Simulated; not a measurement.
**Stress against strain in TaC**

```yaml
crystal:
  lattice:
    - [0.00000, 2.22700, 2.22700]
    - [2.22700, 0.00000, 2.22700]
    - [2.22700, 2.22700, 0.00000]
  atoms:
    - { symbol: Ta, position: [0.00000, 0.00000, 0.00000] }
    - { symbol: C, position: [0.50000, 0.50000, 0.50000] }
```

Atom numbers follow the list: Ta1, C2.

Conventional cell: a = 4.454 Å, b = 4.454 Å, c = 4.454 Å, α = 90.00°, β = 90.00°, γ = 90.00°. Ta (atom 1) is surrounded by 6 C at 2.23 Å. C (atom 2) is surrounded by 6 Ta at 2.23 Å.

The cell comes from COD entry 9008731, which wasn't checked; take it as a given geometry.

Spin polarisation is left out, and whether a magnetic state lies lower isn't shown here.

Spin–orbit coupling is left out, though it moves levels of the heavy atoms by tenths of an eV or more.

Theory: DFT, LDA, all-electron LAPW, scalar-relativistic.

Settings: a Γ-centred 16×16×16 k mesh, Fermi–Dirac smearing of 0.05 eV, basis error target 1 meV/atom, no spin polarisation.

The strain is applied along the Cartesian axes of the cell as listed (the other components stay zero). Fractional coordinates are held (clamped ions).

σ is the change of stress from the unstrained cell, whose pressure is -9.40 GPa (positive in compression); in σ tension is positive, so slopes are stress–strain coefficients at that pressure. In a metal the k mesh adds noise.

Only quantities that a quadratic follows smoothly over the whole series are listed; rougher ones are left out.

| εxx = εyy | σzz (GPa) | σxx (GPa) |
| --- | --- | --- |
| -0.0200 | -4.02 | -19.35 |
| 0.0000 | 0.00 | 0.00 |
| 0.0100 | 1.90 | 7.99 |
| 0.0200 | 3.79 | 14.96 |

(1) Fit the series and read off the stiffness at zero strain.

(2) One run, at εxx = εyy = -0.0100, is withheld. Predict its row.

## Answers

(1) Least-squares fits y = p0 + p1 x + p2 x² to the rows give σzz (GPa): p1 = 195, p2 = -270; σxx (GPa): p1 = 857, p2 = -5500. So 2 C12 = 195 GPa and C11 + C12 = 857 GPa.

(2) The fits give -1.99, -9.14; the run gave -1.95, -9.09.

Time and hardware: 5 timed runs behind this (inputs of 2 atoms) needed 49 to 87 s of wall time each (median 74 s), on one thread of Arm Neoverse V2 or Intel Xeon Platinum 8488C (Sapphire Rapids). Launch command: `dft run input.yaml --threads 1 --pin off --max-ram 3072MiB --backend cpu --events-out ev --progress --plain --runs-dir out`. The hosts were shared, and the program was a development build.
